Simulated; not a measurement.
# Two states of La$_{2}$NiO$_{4}$

```yaml
crystal:
  lattice:
    - [-2.74305, 0.00000, 6.29746]
    - [0.00000, -5.56422, 0.00000]
    - [2.74305, 0.00000, 6.29746]
  atoms:
    - { symbol: La, position: [0.36340, 0.00990, 0.36340] }
    - { symbol: La, position: [0.86340, 0.49010, 0.86340] }
    - { symbol: La, position: [0.63660, 0.99010, 0.63660] }
    - { symbol: La, position: [0.13660, 0.50990, 0.13660] }
    - { symbol: Ni, position: [0.00000, 0.00000, 0.00000] }
    - { symbol: Ni, position: [0.50000, 0.50000, 0.50000] }
    - { symbol: O, position: [0.74050, 0.75000, 0.24050] }
    - { symbol: O, position: [0.75950, 0.25000, 0.25950] }
    - { symbol: O, position: [0.25950, 0.25000, 0.75950] }
    - { symbol: O, position: [0.24050, 0.75000, 0.74050] }
    - { symbol: O, position: [0.17780, 0.96030, 0.17780] }
    - { symbol: O, position: [0.67780, 0.53970, 0.67780] }
    - { symbol: O, position: [0.82220, 0.03970, 0.82220] }
    - { symbol: O, position: [0.32220, 0.46030, 0.32220] }
```

Level: PBE; 420 eV; 4×3×4 Γ-centred mesh; fermi-dirac occupations (width 0.1 eV); the program, fixed geometry.

State A: Ni5 down, Ni6 up (collinear spin). State B: Ni5 up, Ni6 up (collinear spin).

Question: Compare the two self-consistent states.

Answer: State A is lower by 28.3 meV an atom at zero smearing; in free energy at this smearing B lies +24.9 meV an atom from A.

```
state  free energy (meV/atom)  largest moment in a small sphere (μB)  net moment (μB/cell)  gap on mesh (eV)  pressure (GPa)  largest force (eV/Å)
    A                     0.0                                   1.28                  0.00              0.71            -0.8                  0.14
    B                    24.9                                   0.99                  2.53             metal            -1.0                  0.29
```

Origin: a database entry at a rescaled volume. Caveats: gaps of Fe, Co and Ni magnets come out low on these datasets; semilocal functionals often miss the gap of such magnets; the k mesh is coarse if the cell is a metal.

Of two timed runs behind this (inputs of 14 atoms), the shorter took 77 s of wall time and the longer 3.6 min, on 2 threads (processor not recorded). The program was a development build.
